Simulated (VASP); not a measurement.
## Ga15N16 (a cell with a defect): single point with PBEsol

Ga15N16 (a cell with a defect):

```xyz
31
Lattice="6.3800 0.0000 0.0000 -3.1900 5.5252 0.0000 0.0000 0.0000 10.3780" Properties=species:S:1:pos:R:3 pbc="T T T"
Ga    1.5950    0.9209    5.1890
Ga    0.0000    3.6835    0.0000
Ga    0.0000    3.6835    5.1890
Ga    4.7850    0.9209    0.0000
Ga    4.7850    0.9209    5.1890
Ga    3.1900    3.6835    0.0000
Ga    3.1900    3.6835    5.1890
Ga    0.0000    1.8417    2.5945
Ga    0.0000    1.8417    7.7835
Ga   -1.5950    4.6044    2.5945
Ga   -1.5950    4.6044    7.7835
Ga    3.1900    1.8417    2.5945
Ga    3.1900    1.8417    7.7835
Ga    1.5950    4.6044    2.5945
Ga    1.5950    4.6044    7.7835
N     1.5950    0.9209    1.9459
N     1.5950    0.9209    7.1349
N     0.0000    3.6835    1.9459
N     0.0000    3.6835    7.1349
N     4.7850    0.9209    1.9459
N     4.7850    0.9209    7.1349
N     3.1900    3.6835    1.9459
N     3.1900    3.6835    7.1349
N     0.0000    1.8417    4.5404
N     0.0000    1.8417    9.7294
N    -1.5950    4.6044    4.5404
N    -1.5950    4.6044    9.7294
N     3.1900    1.8417    4.5404
N     3.1900    1.8417    9.7294
N     1.5950    4.6044    4.5404
N     1.5950    4.6044    9.7294
```

```yaml
Program: VASP 6.6.1
Task: single point
Functional: PBEsol
Potentials_or_basis: VASP PAW PBE potentials, release 64 (Ga_d, N)
Cutoff: 450 eV
k_mesh: 3 × 3 × 2
Occupations: gaussian, width 0.03 eV
Spin: collinear spin, ferromagnetic start
Starting_moments: "[0.0, 0.0, 0.0, 0.0, 0.0, 0.0, 0.0, 0.0, 0.0, 0.0, 0.0, 0.0, 0.0, 0.0, 0.0, 0.5, 0.0, 0.0, 0.0, 0.0, 0.0, 0.0, 0.0, 0.0, 0.5, 0.0, 0.5, 0.0, 0.5, 0.0, 0.0] μB"
Dq: -1
Further_INCAR_settings: LREAL = Auto; ALGO = All; EDIFF = 1e-05; NBANDS = 162; ISYM = 0; NELECT = 276.0
```

- Largest force: 1.437 eV/Å
- Band gap on the k mesh: 0.15 eV, indirect (least direct gap 0.40 eV)
- Net moment: 2.00 μB per cell
- Site moments: Ga -0.00, +0.00; N +0.25, +0.01, -0.00, +0.37, +0.00 μB
- Valence electrons inside the program's atomic spheres: Ga 11.89, 11.88; N 3.61, 3.72, 3.73

Forces in eV/Å, atoms in the order of the input:
```
Ga   0.000  0.000 -0.135
Ga  -0.067 -0.039 -0.218
Ga  -0.012 -0.007 -0.046
Ga   0.000  0.078 -0.218
Ga   0.000  0.014 -0.046
Ga   0.067 -0.039 -0.218
Ga   0.012 -0.007 -0.046
Ga   0.607 -0.350 -1.110
Ga   0.247 -0.143  0.804
Ga   0.000  0.701 -1.110
Ga   0.000  0.285  0.804
Ga  -0.607 -0.350 -1.110
Ga  -0.247 -0.143  0.804
Ga   0.000  0.000 -0.521
Ga   0.000  0.000  0.314
N    0.000  0.000  1.437
N    0.000  0.000 -0.391
N    0.010  0.006  0.482
N    0.095  0.055 -0.299
N    0.000 -0.011  0.482
N    0.000 -0.110 -0.299
N   -0.010  0.006  0.482
N   -0.095  0.055 -0.299
N   -0.099  0.057  0.381
N   -1.118  0.645 -0.304
N    0.000 -0.114  0.381
N    0.000 -1.291 -0.304
N    0.099  0.057  0.381
N    1.118  0.645 -0.304
N    0.000  0.000  0.200
N    0.000  0.000  0.027
```

Levels at points of the mesh, in eV from the valence-band top:
Spin up:
```tsv
k point	band 135	band 136	band 137	band 138	band 139	band 140	band 141	band 142	band 143	band 144
(0.00, 0.00, 0.00)	-0.74	-0.74	-0.47	-0.29	-0.29	1.38	3.33	3.61	3.66	3.70
(0.00, 0.00, 0.50)	-1.07	-0.70	-0.70	-0.31	-0.31	2.33	2.71	3.54	3.57	3.57
```
Spin down:
```tsv
k point	band 135	band 136	band 137	band 138	band 139	band 140
(0.00, 0.00, 0.00)	-0.57	-0.57	0.00	0.80	0.80	1.44
(0.00, 0.00, 0.50)	-0.58	-0.58	-0.36	0.80	0.80	2.43
```

Wall time 31 min on 1 thread of Intel(R) Xeon(R) Platinum 8488C (Sapphire Rapids), with other jobs on the host, peak memory 1.7 GiB.

Caveat: the cell is charged against a uniform background, so pressure and absolute levels hang on convention; the PAW data sets were made with another functional, which shifts forces and pressure a little; the cell's inner coordinates are idealised or old, which leaves forces on the atoms. As with any semilocal functional, this PBEsol gap is likely too small.
